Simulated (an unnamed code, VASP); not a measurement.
# SiC: VASP beside the unnamed code

One calculation is typed for both programs; each brings its own data sets. How far apart do they land? The cell is taken from a series of runs on this material, whose earlier steps may have relaxed, scaled, displaced or heated it; both programs get it as it stands.

Main program and level: unnamed code; plane waves, with VASP 6.6.1 beside it; PBE with D3(BJ) and BLYP with D3(BJ).

## 1. The starting structure

The structure is hexagonal, space group P6_3mc (No. 186). Conventional cell: a = 3.079 Å, b = 3.079 Å, c = 20.146 Å, α = 90.00°, β = 90.00°, γ = 120.00°. Nearest to Si lie 4 C at 1.88 to 1.89 Å. Si has 4 C at 1.88 to 1.89 Å nearest. Nearest to C lie 4 Si at 1.88 to 1.89 Å. Nearest to C lie 4 Si at 1.88 to 1.89 Å. Farther neighbours are not listed.

As a file:

```xyz
16
Lattice="3.0790 0.0000 0.0000 -1.5395 2.6665 0.0000 0.0000 0.0000 20.1460" Properties=species:S:1:pos:R:3 pbc="T T T"
Si    0.0000    1.7777    5.0365
Si    1.5395    0.8888   15.1095
Si    0.0000    1.7777   12.5913
Si    1.5395    0.8888    2.5183
Si    3.0790    0.0000    0.0000
Si    3.0790    0.0000   10.0730
Si    0.0000    1.7777   17.6277
Si    1.5395    0.8888    7.5548
C     0.0000    1.7777   19.5215
C     1.5395    0.8888    9.4485
C     3.0790    0.0000    1.8937
C     3.0790    0.0000   11.9667
C     0.0000    1.7777    6.9302
C     1.5395    0.8888   17.0032
C     0.0000    1.7777   14.4850
C     1.5395    0.8888    4.4120
```

## 2. VASP: relaxation of cell and atoms, PBE with D3(BJ)

The relaxed volume is the usual yardstick between codes: in a stiff, nearly cubic crystal its relative difference is about their pressure difference at one cell divided by the bulk modulus.

Lines of VASP's logs that name or quote its potential files are left out.

The input, INCAR:

```
SYSTEM = SiC
PREC = Accurate
ENCUT = 600
EDIFF = 1E-07
NELM = 120
ISMEAR = 0
SIGMA = 0.02
LREAL = .FALSE.
ALGO = Normal
GGA = PE
IVDW = 12
NBANDS = 48
LORBIT = 11
LWAVE = .FALSE.
LCHARG = .FALSE.
ISIF = 3
IBRION = 2
NSW = 80
EDIFFG = -0.005
LASPH = .TRUE.
GGA_COMPAT = .FALSE.
NELMIN = 4
EFERMI = MIDGAP
KPAR = 4
```

The input, POSCAR:

```
SiC
1.0
    3.0790000000      0.0000000000      0.0000000000
   -1.5395000000      2.6664920000      0.0000000000
    0.0000000000      0.0000000000     20.1460000000
Si C
8 8
Direct
    0.3333331459      0.6666666668      0.2500000000
    0.6666664793      0.3333333334      0.7500000000
    0.3333331459      0.6666666668      0.6250000000
    0.6666664793      0.3333333334      0.1250000000
    0.9999998126      0.0000000001      0.0000000000
    0.9999998126      0.0000000001      0.5000000000
    0.3333331459      0.6666666668      0.8750000000
    0.6666664793      0.3333333334      0.3750000000
    0.3333331459      0.6666666668      0.9690000000
    0.6666664793      0.3333333334      0.4690000000
    0.9999998126      0.0000000001      0.0940000000
    0.9999998126      0.0000000001      0.5940000000
    0.3333331459      0.6666666668      0.3440000000
    0.6666664793      0.3333333334      0.8440000000
    0.3333331459      0.6666666668      0.7190000000
    0.6666664793      0.3333333334      0.2190000000
```

The input, KPOINTS:

```
Automatic mesh
0
Gamma
9 9 2
0 0 0
```

The projector-augmented-wave data sets are Si and C (PBE family, release 64).

Run with:

```bash
$ mpirun -np 4 vasp_std
```

Numbers of over 12 decimals in the logs are rounded to 6 here.

What it wrote:

```text
[banner, memory and clock lines left out]
running    4 mpi-ranks, on    1 nodes
 distrk:  each k-point on    1 cores,    4 groups
 distr:  one band on    1 cores,    1 groups

 POSCAR found type information on POSCAR SiC
 POSCAR found :  2 types and      16 ions
 LDA part: xc-table for (Slater+PW92), standard interpolation
 POSCAR, INCAR and KPOINTS ok, starting setup
 FFT: planning ... GRIDC
 FFT: planning ... GRID_SOFT
 FFT: planning ... GRID
 WAVECAR not read
 entering main loop
       N       E                     dE             d eps       ncg     rms          rms(c)
DAV:   1     0.189987416627E+03    0.18999E+03   -0.31573E+04  2304   0.134E+03
DAV:   2    -0.116358920816E+03   -0.30635E+03   -0.28701E+03  2944   0.226E+02
DAV:   3    -0.135010250244E+03   -0.18651E+02   -0.18503E+02  2952   0.515E+01
DAV:   4    -0.135320402186E+03   -0.31015E+00   -0.30928E+00  2928   0.749E+00
DAV:   5    -0.135327223070E+03   -0.68209E-02   -0.68157E-02  2912   0.106E+00    0.249E+01
DAV:   6    -0.120871466149E+03    0.14456E+02   -0.42446E+01  2872   0.209E+01    0.111E+01
DAV:   7    -0.120542537956E+03    0.32893E+00   -0.43986E+00  3024   0.690E+00    0.473E+00
DAV:   8    -0.120482429550E+03    0.60108E-01   -0.28233E-01  2792   0.184E+00    0.152E+00
DAV:   9    -0.120475860479E+03    0.65691E-02   -0.40664E-02  2856   0.810E-01    0.205E-01
DAV:  10    -0.120476759155E+03   -0.89868E-03   -0.31114E-03  2888   0.208E-01    0.110E-01
DAV:  11    -0.120476964944E+03   -0.20579E-03   -0.41757E-04  2760   0.980E-02    0.227E-02
DAV:  12    -0.120476966525E+03   -0.15809E-05   -0.17727E-05  2944   0.172E-02    0.105E-02
DAV:  13    -0.120476968607E+03   -0.20813E-05   -0.26771E-06  2816   0.668E-03    0.309E-03
DAV:  14    -0.120476969160E+03   -0.55369E-06   -0.14080E-07  2048   0.217E-03    0.156E-03
DAV:  15    -0.120476969484E+03   -0.32380E-06   -0.21565E-07  2016   0.197E-03    0.668E-04
DAV:  16    -0.120476969512E+03   -0.28299E-07   -0.21867E-08  1696   0.881E-04
   1 F= -.12529671E+03 E0= -.12529671E+03  d E =-.125297E+03
[...]
2 F= -.12529613E+03 E0= -.12529613E+03  d E =0.582451E-03
[...]
3 F= -.12530359E+03 E0= -.12530359E+03  d E =-.687741E-02
[...]
4 F= -.12530377E+03 E0= -.12530377E+03  d E =-.179507E-03
[...]
5 F= -.12530377E+03 E0= -.12530377E+03  d E =-.181583E-03
[...]
6 F= -.12530382E+03 E0= -.12530382E+03  d E =-.477650E-04
[...]
7 F= -.12530382E+03 E0= -.12530382E+03  d E =-.483439E-04
 curvature:  -0.51 expect dE=-0.113E-04 dE for cont linesearch -0.153E-07
 trial: gam= 0.16310 g(F)=  0.192E-04 g(S)=  0.322E-05 ort = 0.220E-05 (trialstep = 0.862E+00)
 search vector abs. value=  0.274E-04
 bond charge predicted
       N       E                     dE             d eps       ncg     rms          rms(c)
DAV:   1    -0.120451441743E+03    0.40090E-03   -0.12859E-03  2352   0.162E-01    0.118E-02
DAV:   2    -0.120451442250E+03   -0.50703E-06   -0.28069E-05  2992   0.220E-02    0.559E-03
DAV:   3    -0.120451441853E+03    0.39696E-06   -0.13227E-06  2944   0.542E-03    0.300E-03
DAV:   4    -0.120451441874E+03   -0.20813E-07   -0.84811E-07  2776   0.349E-03
   8 F= -.12530383E+03 E0= -.12530383E+03  d E =-.958231E-05
 trial-energy change:   -0.000010  1 .order   -0.000009   -0.000020    0.000002
 step:   0.8010(harm=  0.7904)  dis= 0.00038  next Energy=  -125.303831 (dE=-0.964E-05)
 reached required accuracy - stopping structural energy minimisation
```

Parts of OUTCAR (step 2):

```text
ion  position               nearest neighbor table
   1  0.333  0.667  0.250-  16 1.88  16 1.88  16 1.88  13 1.89   4 3.08   8 3.08   8 3.08   4 3.08
                             8 3.08   4 3.08
   2  0.667  0.333  0.750-  15 1.88  15 1.88  15 1.88  14 1.89   7 3.08   3 3.08   3 3.08   7 3.08
                             7 3.08   3 3.08
   3  0.333  0.667  0.625-  12 1.88  12 1.88  12 1.88  15 1.89   2 3.08   6 3.08   6 3.08   2 3.08
                             6 3.08   2 3.08
   4  0.667  0.333  0.125-  11 1.88  11 1.88  11 1.88  16 1.89   1 3.08   5 3.08   1 3.08   5 3.08
                             5 3.08   1 3.08
   5  1.000  0.000  0.000-   9 1.88   9 1.88   9 1.88  11 1.89   7 3.08   4 3.08   4 3.08   7 3.08
                             4 3.08   7 3.08
   6  1.000  0.000  0.500-  10 1.88  10 1.88  10 1.88  12 1.89   3 3.08   8 3.08   3 3.08   8 3.08
                             8 3.08   3 3.08
   7  0.333  0.667  0.875-  14 1.88  14 1.88  14 1.88   9 1.89   2 3.08   5 3.08   2 3.08   5 3.08
                             5 3.08   2 3.08
   8  0.667  0.333  0.375-  13 1.88  13 1.88  13 1.88  10 1.89   1 3.08   6 3.08   1 3.08   6 3.08
                             6 3.08   1 3.08
   9  0.333  0.667  0.969-   5 1.88   5 1.88   5 1.88   7 1.89
  10  0.667  0.333  0.469-   6 1.88   6 1.88   6 1.88   8 1.89
  11  1.000  0.000  0.094-   4 1.88   4 1.88   4 1.88   5 1.89
  12  1.000  0.000  0.594-   3 1.88   3 1.88   3 1.88   6 1.89
  13  0.333  0.667  0.344-   8 1.88   8 1.88   8 1.88   1 1.89
  14  0.667  0.333  0.844-   7 1.88   7 1.88   7 1.88   2 1.89
  15  0.333  0.667  0.719-   2 1.88   2 1.88   2 1.88   3 1.89
  16  0.667  0.333  0.219-   1 1.88   1 1.88   1 1.88   4 1.89

  LATTYP: Found a hexagonal cell.
 ALAT       =     3.0790000000
 C/A-ratio  =     6.5430334524

 Subroutine GETGRP returns: Found 12 space group operations
 (whereof  6 operations were pure point group operations)

The static configuration has the point symmetry C_3v.
 The point group associated with its full space group is C_6v.

 Found     24 irreducible k-points:

   k-points           NKPTS =     24   k-points in BZ     NKDIM =     24   number of bands    NBANDS=     48

   dimension x,y,z NGX =    28 NGY =   28 NGZ =  162
   dimension x,y,z NGXF=    56 NGYF=   56 NGZF=  324

   ENCUT  =  600.0 eV  44.10 Ry    6.64 a.u.   6.15  6.15 40.24*2*pi/ulx,y,z

   NELECT =      64.0000    total number of electrons

 k-points in reciprocal lattice and weights: Automatic mesh
   0.00000000  0.00000000  0.00000000       0.006
   0.11111111  0.00000000  0.00000000       0.037
   0.22222222  0.00000000  0.00000000       0.037
   0.33333333  0.00000000  0.00000000       0.037
   0.44444444  0.00000000  0.00000000       0.037
   0.11111111  0.11111111  0.00000000       0.037
   0.22222222  0.11111111  0.00000000       0.074
   0.33333333  0.11111111  0.00000000       0.074
   0.44444444  0.11111111  0.00000000       0.037
[...]
0.33333333  0.22222222  0.50000000       0.074
   0.33333333  0.33333333  0.50000000       0.012

 Edisp (eV)   -4.85198

 average (electrostatic) potential at core
       1 -80.3189       2 -80.3189       3 -80.2794       4 -80.2794       5 -80.2463
       6 -80.2463       7 -80.2425       8 -80.2425       9 -44.6531      10 -44.6531
      11 -44.6786      12 -44.6786      13 -44.6484      14 -44.6484      15 -44.7366
      16 -44.7366

 E-fermi :   9.1666

 k-point     1 :       0.0000    0.0000    0.0000
  band No.  band energies     occupation
    ...
     28       8.0506      2.00000
     29       8.0506      2.00000
     30       8.1986      2.00000
     31       8.2270      2.00000
     32       8.2270      2.00000
     33      13.5059      0.00000
     34      13.5682      0.00000
     35      13.9012      0.00000
     36      14.1613      0.00000
     37      14.3717      0.00000
    ...

 k-point     2 :       0.1111    0.0000    0.0000
  band No.  band energies     occupation
    ...
     28       7.5570      2.00000
     29       7.8549      2.00000
     30       7.8989      2.00000
     31       8.0698      2.00000
     32       8.1377      2.00000
     33      13.6737      0.00000
     34      13.8210      0.00000
     35      13.9305      0.00000
     36      14.3173      0.00000
     37      14.3409      0.00000
    ...

 k-point     3 :       0.2222    0.0000    0.0000
  band No.  band energies     occupation
    ...
     28       7.0412      2.00000
     29       7.4409      2.00000
     30       7.4739      2.00000
     31       7.6972      2.00000
     32       7.8083      2.00000
     33      12.2398      0.00000
     34      12.4197      0.00000
     35      12.5963      0.00000
     36      13.0310      0.00000
     37      13.4929      0.00000
    ...

 Edisp (eV)   -4.85239

  Total       0.00401     0.00401    -0.00340     0.00000     0.00000     0.00000
  in kB       0.03910     0.03910    -0.03311     0.00000     0.00000     0.00000
  external pressure =        0.02 kB  Pullay stress =        0.00 kB

  energy-cutoff  :      600.00
  volume of cell :      164.29
      direct lattice vectors                 reciprocal lattice vectors
     3.072623074  0.000000000 -0.000000000     0.325454823  0.187901445 -0.000000000
    -1.536311537  2.660969422  0.000000000     0.000000000  0.375802890  0.000000000
     0.000000000  0.000000000 20.093909231     0.000000000  0.000000000  0.049766324

 POSITION                                       TOTAL-FORCE (eV/Angst)
 -----------------------------------------------------------------------------------
     -0.00000      1.77398      5.02572        -0.000000     -0.000000      0.000020
      1.53631      0.88699     15.07267        -0.000000      0.000000      0.000020
     -0.00000      1.77398     12.55858        -0.000000     -0.000000      0.000167
      1.53631      0.88699      2.51162        -0.000000      0.000000      0.000167
      3.07262      0.00000      0.00185        -0.000000     -0.000000      0.000079
      3.07262      0.00000     10.04881        -0.000000     -0.000000      0.000079
     -0.00000      1.77398     17.58580        -0.000000      0.000000     -0.000776
      1.53631      0.88699      7.53884        -0.000000      0.000000     -0.000776
     -0.00000      1.77398     19.46934        -0.000000      0.000000     -0.000842
      1.53631      0.88699      9.42238        -0.000000     -0.000000     -0.000842
      3.07262      0.00000      1.88596        -0.000000      0.000000      0.001243
      3.07262      0.00000     11.93291         0.000000     -0.000000      0.001243
     -0.00000      1.77398      6.91451        -0.000000     -0.000000      0.001687
      1.53631      0.88699     16.96147         0.000000     -0.000000      0.001687
     -0.00000      1.77398     14.44223         0.000000     -0.000000     -0.001577
      1.53631      0.88699      4.39528        -0.000000     -0.000000     -0.001577
 -----------------------------------------------------------------------------------
    total drift:                                0.001414     -0.000025      0.000339

  FREE ENERGIE OF THE ION-ELECTRON SYSTEM (eV)
  ---------------------------------------------------
  free  energy   TOTEN  =      -125.3038308624 eV

  energy  without entropy=     -125.3038308624  energy(sigma->0) =     -125.30383086

 reached required accuracy - stopping structural energy minimisation

 total charge
# of ion       s       p       d       tot
------------------------------------------
    1        0.708   0.976   0.000   1.684
    2        0.708   0.976   0.000   1.684
    3        0.708   0.977   0.000   1.686
    4        0.708   0.977   0.000   1.686
    5        0.708   0.978   0.000   1.686
    6        0.708   0.978   0.000   1.686
    7        0.709   0.974   0.000   1.683
    8        0.709   0.974   0.000   1.683
    9        0.837   1.717   0.000   2.554
   10        0.837   1.717   0.000   2.554
   11        0.837   1.717   0.000   2.554
   12        0.837   1.717   0.000   2.554
   13        0.837   1.717   0.000   2.555
   14        0.837   1.717   0.000   2.555
   15        0.837   1.716   0.000   2.553
   16        0.837   1.716   0.000   2.553
--------------------------------------------------
tot         12.361  21.546   0.000  33.908

[... 3 further parts left out ...]
```

CONTCAR:

```
SiC
   1.00000000000000
     3.0726230743752225    0.0000000000000000   -0.0000000000000000
    -1.5363115371876113    2.6609694217667106    0.0000000000000000
     0.0000000000000000    0.0000000000000000   20.0939092306829430
  Si              C
     8     8
Direct
     0.3333331458999993    0.6666666667999976    0.2501115905899611
     0.6666664792999981    0.3333333333999988    0.7501115905899612
     0.3333331458999993    0.6666666667999976    0.6249943063358114
     0.6666664792999981    0.3333333333999988    0.1249943063358115
     0.9999998126000023    0.0000000001000018    0.0000922947335984
     0.9999998126000023    0.0000000001000018    0.5000922947335984
     0.3333331458999993    0.6666666667999976    0.8751804441486816
     0.6666664792999981    0.3333333333999988    0.3751804441486816
     0.3333331458999993    0.6666666667999976    0.9689174406131598
     0.6666664792999981    0.3333333333999988    0.4689174406131598
     0.9999998126000023    0.0000000001000018    0.0938572664491129
     0.9999998126000023    0.0000000001000018    0.5938572664491127
     0.3333331458999993    0.6666666667999976    0.3441098043546620
     0.6666664792999981    0.3333333333999988    0.8441098043546623
     0.3333331458999993    0.6666666667999976    0.7187368527750173
     0.6666664792999981    0.3333333333999988    0.2187368527750174
```

The run keeps the 12 symmetry operations of its start, so it cannot find a distortion of lower symmetry.

(Part 1 of 2 ends here.)

[Lines on the potential files, build, host, timing and source positions are cut from VASP's logs without a mark.]

[Logs are printed without paths, hosts, clocks, repeated set-up lines and the standing remarks that a program may print on its own settings, such as how far it seeks lower states.]

[Hosts, paths, dates, database ids (printed as entryN), source tags and the programs' standing remarks are cut or masked in the printed files.]

[VASP runs that did not converge can be left out without a line of their own.]
